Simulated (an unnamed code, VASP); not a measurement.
## HBr: VASP beside the unnamed code

```xyz
2
Lattice="0.0000 2.8200 3.0315 2.7775 0.0000 3.0315 2.7775 2.8200 0.0000" Properties=species:S:1:pos:R:3 pbc="T T T"
Br    2.7942    2.8474    2.9798
H    -0.0047    0.0250    0.0065
```

Change from the starting cell: atoms moved at random, drawn with an rms of 0.05 Å.

Alike in both runs: task single point; functional PBE; k mesh 8 × 8 × 8; occupations fermi-dirac, width 0.05 eV; no spin polarisation.

```csv
,VASP,unnamed code
version,VASP 6.6.1,unnamed code
potentials or method,"VASP PAW PBE potentials, release 64 (Br, H)",unnamed-code PAW
plane-wave cutoff (eV),520,420
valence electrons in the cell,8,8
```

The unnamed code gave:

| Property | Result |
| --- | --- |
| gap on the k mesh at the Fermi level (eV) | none |
| pressure (GPa) | -7.0 |
| largest component of the traceless stress (GPa) | 3.14 |
| rms of the force components (eV/Å) | 0.080 |

What did VASP give for the same quantities?

gap on the k mesh at the Fermi level (eV): none; pressure (GPa): -7.1; largest component of the traceless stress (GPa): 3.14; rms of the force components (eV/Å): 0.080.

Atom by atom the forces differ by 0.000 eV/Å (rms over components). A gap of «none» marks a metal or a gap that the smearing closes.

Time and hardware:

|  | VASP | unnamed code |
| --- | --- | --- |
| wall time | not given | 3.6 s |
| run on | 1 core | 2 threads |
| processor | Intel Xeon Platinum 8488C (Sapphire Rapids) | Arm Neoverse V2 |
| launch command | `mpirun -np 1 vasp_std > vasp.out` | `dft run input.yaml --threads 2 --pin off --max-ram 5120MiB --backend cpu --events-out ev --progress --plain --runs-dir out` |

Each time is that of a single run on a host shared with other jobs, which can slow it. A run may also have computed things that aren't shown. The unnamed code was a development build. These times show the scale of the cost.
